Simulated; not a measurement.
A plane-wave DFT run (scalar-relativistic PAW potentials unless the input names others): input and command.

```yaml
crystal:
  lattice:
    - [3.4766468, 0.0, 0.0]
    - [-1.7383234, 3.01086445, 0.0]
    - [0.0, 0.0, 3.72077407]
  atoms:
    - { symbol: B, position: [0.3672442481, 0.6914911792, 0.25] }
    - { symbol: B, position: [0.6327557519, 0.3085088208, 0.75] }
    - { symbol: Br, position: [0.093251791, 0.3897076216, 0.25] }
    - { symbol: Br, position: [0.6609476605, 0.0345950738, 0.75] }
    - { symbol: Br, position: [0.6691219669, 0.7192896238, 0.25] }
    - { symbol: Br, position: [0.906748209, 0.6102923784, 0.75] }
    - { symbol: Br, position: [0.3390523395, 0.9654049262, 0.25] }
    - { symbol: Br, position: [0.3308780331, 0.2807103762, 0.75] }
basis:
  ecutwfc: 420
kpoints:
  mp_grid: { grid: [6, 6, 4] }
hamiltonian:
  xc: pbesol
scf:
  occupations: { method: gaussian, width: 0.05 }
  max_iter: 60
output:
  forces: true
  eigenvalues: true
  stress: true
```

```bash
dft run input.yaml --threads 2 --pin off --max-ram 5120MiB --backend cpu --events-out ev --progress --plain --runs-dir out
```

Abridged log:
```
Pseudopotentials: kind: paw
Pseudopotential: B, paw, valence charge 3, recommended cutoff 420 eV (normal)
Pseudopotential: Br, paw, valence charge 7, recommended cutoff 420 eV (normal)
Functional definition: PBEsol
Crystal: 8 atoms, lattice volume = 38.948 Å³
Basis set: ecut = 420 eV, 763 PW (Γ), exchange–correlation on 48×48×50 points (8 copies of the dense FFT grid, shifted against one another)
Bands: 32, of which v1, the nominal top of the filled ones, is band 24 counted from 1 (23 counted from 0)
Symmetry: 4 space group operations
Space group: P21/m (ITA 11), of the structure as read, at distance tolerance 3.4e-5 Å
k-points: 60 of 144
Initial density: superposition of atomic densities (neutral atoms: chi_scale 0, normalization atom), corrected by the library's trained network
Initial wavefunctions: pseudopotential atomic-orbital guess
Functional: x = pbesol(κ = 0.804, μ = 0.12345679), c = pbesol(β = 0.046)
SCF iter   1: F=—  HF=-21199.828923 eV  |F-HF|=—  |Δ(HF+E_count)|=         —  Δρ=4.87e0  dr2=9.73e3  ethr=1.77e-3  ⟨swp⟩=55.1  Hψ=53308  notcnv=0  defer=77
SCF iter   2: F=—  HF=-17116.290802 eV  |F-HF|=—  |Δ(HF+E_count)|=    4.08e3  Δρ=2.06e0  dr2=1.55e3  ethr=1.77e-3  ⟨swp⟩=17.9  Hψ=25101  notcnv=0  defer=298
SCF iter   3: F=—  HF=-16464.430711 eV  |F-HF|=—  |Δ(HF+E_count)|=    6.52e2  Δρ=7.72e-1  dr2=2.51e2  ethr=1.77e-3  ⟨swp⟩=15.4  Hψ=23273  notcnv=0  defer=141
SCF iter   4: F=—  HF=-16373.163086 eV  |F-HF|=—  |Δ(HF+E_count)|=    9.13e1  Δρ=1.89e-1  dr2=1.02e1  ethr=1.77e-3  ⟨swp⟩=11.5  Hψ=11562  notcnv=0  defer=122
automatic band count: iteration 4 solves 31 bands in place of 32: the levels show a gap, and the empty bands left out lie too high to hold charge; the band table lists the bands solved (type scf.n_extra_bands for more)
SCF iter   5: F=—  HF=-16370.826654 eV  |F-HF|=—  |Δ(HF+E_count)|=    2.34e0  Δρ=4.99e-2  dr2=5.41e-1  ethr=1.77e-3  ⟨swp⟩=11.6  Hψ=11821  notcnv=0  defer=53
automatic band count: iteration 5 solves 32 bands in place of 31: the levels no longer show a gap clear of their residuals, so the SCF keeps every band
SCF iter   6: F=—  HF=-16370.745852 eV  |F-HF|=—  |Δ(HF+E_count)|=   8.08e-2  Δρ=1.54e-2  dr2=4.73e-2  ethr=1.13e-3  ⟨swp⟩=3.6  Hψ=4315  notcnv=0  defer=145
SCF iter   7: F=—  HF=-16370.731270 eV  |F-HF|=—  |Δ(HF+E_count)|=   1.46e-2  Δρ=4.48e-3  dr2=4.50e-3  ethr=9.85e-5  ⟨swp⟩=3.5  Hψ=4631  notcnv=0  defer=145
SCF iter   8: F=—  HF=-16370.730207 eV  |F-HF|=—  |Δ(HF+E_count)|=   1.06e-3  Δρ=1.43e-3  dr2=5.43e-4  ethr=9.38e-6  ⟨swp⟩=3.0  Hψ=3682  notcnv=0  defer=145
SCF iter   9: F=—  HF=-16370.730028 eV  |F-HF|=—  |Δ(HF+E_count)|=   1.79e-4  Δρ=3.30e-4  dr2=1.48e-5  ethr=1.13e-6  ⟨swp⟩=3.1  Hψ=3863  notcnv=0  defer=145
SCF iter  10: F=—  HF=-16370.730037 eV  |F-HF|=—  |Δ(HF+E_count)|=   9.32e-6  Δρ=5.18e-5  dr2=5.02e-7  ethr=3.08e-8  ⟨swp⟩=2.6  Hψ=3464  notcnv=0  defer=145
SCF iter  11: F=-16370.730037 eV  HF=-16370.730037 eV  |F-HF|=7.53e-8  |Δ(HF+E_count)|=   1.30e-7  Δρ=1.28e-5  dr2=8.85e-8  ethr=2.08e-10  ⟨swp⟩=16.6  Hψ=13770  notcnv=0
SCF 1 converged in 11 iterations: F = -16370.730037 eV  dr2 = 8.85e-8
SCF converged after 11 iterations
Free energy (F): -16370.730037 eV
Harris-Foulkes:  -16370.730037 eV  (|F-HF|=7.53e-8)
Internal energy: -16370.727380 eV  (E = F + TS)
E sigma→0 (E₀):  -16370.728708 eV
Entropy (-TS):   -0.002657 eV (-0.332 meV/atom)
Fermi energy:    43.228273 eV
--- Forces (eV/Å), atoms counted from 1 ---
  atom   1  B      0.57272691     0.57178980     0.00000000
  atom   2  B     -0.57272691    -0.57178980     0.00000000
  atom   3  Br   -82.03447939  -152.26219069     0.00000000
  atom   4  Br    95.35270496  -141.76883432     0.00000000
  atom   5  Br   173.29371359     7.56834512     0.00000000
  atom   6  Br    82.03447939   152.26219069     0.00000000
  atom   7  Br   -95.35270496   141.76883432     0.00000000
  atom   8  Br  -173.29371359    -7.56834512     0.00000000
--- Stress (GPa, compression-positive) ---
     3127.951564     -32.640935       0.000000
      -32.640932    3128.356182       0.000000
        0.000000       0.000000     928.661386
  P = ⅓ Tr σ = 2394.9897 GPa (23949.897 kbar)
```

Question: The run was meant for a cell not far from equilibrium. What should be changed?

Answer: The fault is a lattice far too small (lattice vectors times 0.529). Setting it back cures it. The run converged all the same, with an energy at zero smearing 44.6 eV/atom above the reference's, pressure 2394.99 GPa, largest force 173.459 eV/Å, no gap on the mesh, so convergence alone doesn't show that an input is right. A reference run of the cell with lattice vectors 6.5699 0.0000 0.0000; -3.2850 5.6897 0.0000; 0.0000 0.0000 7.0312 Å and the atoms in their places converged with pressure 0.04 GPa, largest force 0.024 eV/Å, gap on the mesh 3.67 eV.

The run took 7.9 s on 2 threads of AMD EPYC 7R43 64-Core Processor (Zen 3), on a shared host, peak memory 0.47 GiB.